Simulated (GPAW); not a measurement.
**Si: relaxation of cell and atoms with PBEsol**

Crystal: Si.

```
CELL_PARAMETERS angstrom
0.00000 2.72185 2.72185
2.72185 0.00000 2.72185
2.72185 2.72185 0.00000
ATOMIC_POSITIONS crystal
Si 0.50000 0.50000 0.50000
Si 0.75000 0.75000 0.75000
```

* Program: GPAW 26.7.0
* Task: relaxation of cell and atoms
* Functional: PBEsol
* Potentials or basis: PAW data sets generated in the run's folder for this functional
* Cutoff: 600 eV
* Basis: pw
* k mesh: 8 × 8 × 8
* Occupations: fermi-dirac, width 0.05 eV
* Spin: no spin polarisation
* Maxiter: 150
* Optimizer: BFGS
* Fmax: 0.02 eV/Å
* Max steps: 60
* Convergence: density=1e-05 forces=0.0001

| Property | Result |
| --- | --- |
| Relaxed volume | 20.11 Å³/atom |
| Relaxed cell | a = 3.846 Å, b = 3.846 Å, c = 3.846 Å, α = 60.00°, β = 60.00°, γ = 60.00° |
| Space group after relaxing (to 0.05 Å) | Fd-3m (No. 227) |
| Energy gained by relaxing | 0.0 meV/atom |
| Ionic steps | 3 |
| Pressure after relaxing | 0.0 GPa |
| Band gap on the k mesh | 0.52 eV, indirect (least direct gap 2.52 eV) |

Final structure:
```xyz
2
Lattice="0.0000 2.7193 2.7193 2.7193 0.0000 2.7193 2.7193 2.7193 0.0000" Properties=species:S:1:pos:R:3 pbc="T T T"
Si    2.7193    2.7193    2.7193
Si    4.0789    4.0789    4.0789
```

Levels at points of the mesh, in eV from the valence-band top:
| k point | band 1 | band 2 | band 3 | band 4 | band 5 | band 6 | band 7 |
| --- | --- | --- | --- | --- | --- | --- | --- |
| (0.00, 0.00, 0.00) | -11.96 | 0.00 | 0.00 | 0.00 | 2.52 | 2.52 | 2.52 |
| (0.50, 0.50, 0.00) | -7.82 | -7.82 | -2.86 | -2.86 | 0.60 | 0.60 | 10.03 |
| (0.50, 0.50, 0.50) | -9.62 | -7.00 | -1.20 | -1.20 | 1.45 | 3.28 | 3.28 |

Run time: 54 s on 1 thread of Intel(R) Xeon(R) Processor @ 2.50GHz (Skylake/Cascade Lake), on a shared host, peak memory 0.16 GiB.

Caveat: the real-space grid changes only in steps as the cell moves. A k mesh can miss the band edges.
